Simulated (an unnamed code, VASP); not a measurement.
**BeH2O2 (Behoite) in VASP and in the unnamed code**

```
Be H O
1.0
     4.53280    0.00000    0.00000
     0.00000    4.62520    0.00000
     0.00000    0.00000    7.03790
Be H O
4 8 8
Cartesian
  0.1933 3.2016 4.4058
  2.0731 1.4236 0.8868
  2.4597 3.7362 2.6321
  4.3395 0.8890 6.1511
  1.2521 0.4166 4.0767
  1.0143 4.2086 0.5578
  3.5185 1.8960 2.9612
  3.2807 2.7292 6.4801
  1.6001 1.8995 5.5250
  0.6663 2.7257 2.0061
  3.8665 0.4131 1.5129
  2.9327 4.2121 5.0318
  0.7772 0.5282 0.3977
  1.4892 4.0970 3.9167
  3.0436 1.7844 6.6402
  3.7556 2.8408 3.1212
  0.7074 1.8209 5.1080
  1.5590 2.8043 1.5890
  2.9738 0.4917 1.9299
  3.8254 4.1335 5.4489
```

Alike in both runs: functional PBE; k mesh 5 × 5 × 3; occupations fermi-dirac, width 0.02 eV; no spin polarisation.

The unnamed code relaxed the structure, and its values are those at the end. VASP's run is a single point on that final structure, the one shown.

|  | VASP | unnamed code |
| --- | --- | --- |
| version | VASP 6.6.1 | unnamed code |
| potentials or method | VASP PAW PBE potentials, release 64 (Be, H, O) | plane-wave PAW, scalar-relativistic |
| plane-wave cutoff (eV) | 520 | 420 |
| valence electrons in the cell | 64 | 64 |

VASP gave:

- gap on the k mesh at the Fermi level (eV): 5.73
- pressure (GPa): 0.8
- rms of the force components (eV/Å): 0.042

Question: Estimate the unnamed code's values.

Answer: gap on the k mesh at the Fermi level (eV): 5.74; pressure (GPa): 0.7; rms of the force components (eV/Å): 0.002.

The functional is the same, so the differences come from potentials, cutoffs and numerics. The unnamed code warned: «stress_scf_threshold_loose».

Caveats: an odd mesh through Γ misses points on the zone boundary, where band edges often lie.

Time and hardware:

|  | VASP | unnamed code |
| --- | --- | --- |
| wall time | not given | 45 s |
| run on | 1 core | 1 thread |
| processor | Intel Xeon Platinum 8259CL (Skylake/Cascade Lake) | Intel Xeon Platinum 8488C (Sapphire Rapids) |
| launch command | `mpirun -np 1 vasp_std > vasp.out` | `dft run input.yaml --threads 1 --pin off --max-ram 2560MiB --backend cpu --events-out ev --progress --plain --runs-dir out` |

Each time is that of a single run on a shared host, so it is rough. The unnamed code's time covers its whole relaxation, of 6 steps. The unnamed code was a development build.
